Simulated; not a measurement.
Structure: a 4-atom cell of AgI (P4/nmm) from a materials database, at its r2SCAN+rVV10 minimum. Space group P4/nmm (No. 129), tetragonal; conventional cell a = 4.395 Å, c = 6.431 Å, 31.06 Å³ an atom. Ag has 4 I at 2.89 Å; I has 4 Ag at 2.89 Å.

```cif
data_structure
_symmetry_space_group_name_H-M 'P4/nmm:1'
_symmetry_Int_Tables_number 129
_cell_length_a 4.3953
_cell_length_b 4.3953
_cell_length_c 6.4314
_cell_angle_alpha 90.000
_cell_angle_beta 90.000
_cell_angle_gamma 90.000
_cell_volume 124.25
loop_
_atom_site_label
_atom_site_type_symbol
_atom_site_symmetry_multiplicity
_atom_site_Wyckoff_symbol
_atom_site_fract_x
_atom_site_fract_y
_atom_site_fract_z
_atom_site_occupancy
Ag1 Ag 2 a 0.00000 0.00000 0.00000 1
I1 I 2 c 0.00000 0.50000 0.70862 1
```

The questions ask for values computed with a plane-wave code on this geometry. (Simulation; no magnetic order is allowed.)

Question: What gap does LDA give, and where are the band edges?

Answer: The LDA gap is direct at Γ: 1.10 eV.

Question: How does the gap change from LDA to PBE (6×6×4)?

Answer: The PBE gap is direct at Γ: 1.34 eV. The gap differs by +0.24 eV from LDA's.

Question: How does the gap change from LDA to PBE+SOC (6×6×4)?

Answer: PBE+SOC gives a direct gap of 1.07 eV at Γ. Spin-orbit coupling itself accounts for -0.27 eV. The gap differs by -0.03 eV from LDA's.

Question: Estimate the gap with DDH-PBE0 on 4×4×4.

Answer: The DDH-PBE0 gap is direct at Γ: 2.54 eV. The share of exact exchange is 0.177. The gap differs by +1.44 eV from LDA's.

Question: Estimate the gap with PBE0 on 4×4×4.

Answer: With PBE0 the gap is 3.05 eV and direct, at Γ. The gap differs by +1.95 eV from LDA's.

Question: Order these levels by the gap that they give, smallest first.
A. PBE0
B. LDA
C. PBE
D. DDH-PBE0
E. HSE06
F. r2SCAN

Answer: B (1.10 eV), C (1.34 eV), F (1.79 eV), E (2.38 eV), D (2.54 eV), A (3.05 eV).

Question: Roughly how does the cost of the LDA run (6×6×4) compare with r2SCAN's (6×6×4)?

Answer: About 0.6 times as much (12 core-seconds against 20 core-seconds, on 2 threads of AMD EPYC 7R43 64-Core Processor (Zen 3), with other jobs on the host).

Question: How strongly does the crystal screen a field with clamped ions (r2SCAN)?

Answer: ε∞: 5.16 along x and y, 4.98 along z. Born charges, averaged over directions: Ag +1.14, I -1.14 e.

Question: Going by these computed values, what does each step up buy?

Answer: r2SCAN covers 43 % of the step from PBE to HSE06, while HSE06 needs about 20 times r2SCAN's cost (on a coarser mesh). Spin-orbit coupling moves the least or the direct gap by up to 0.27 eV, so it has to be included where a tenth of an eV counts. Among these functionals the gap stays direct.

Only the levels marked +SOC include spin-orbit coupling.

The meshes of the hybrids are coarse, so their gaps aren't converged to the digits shown.
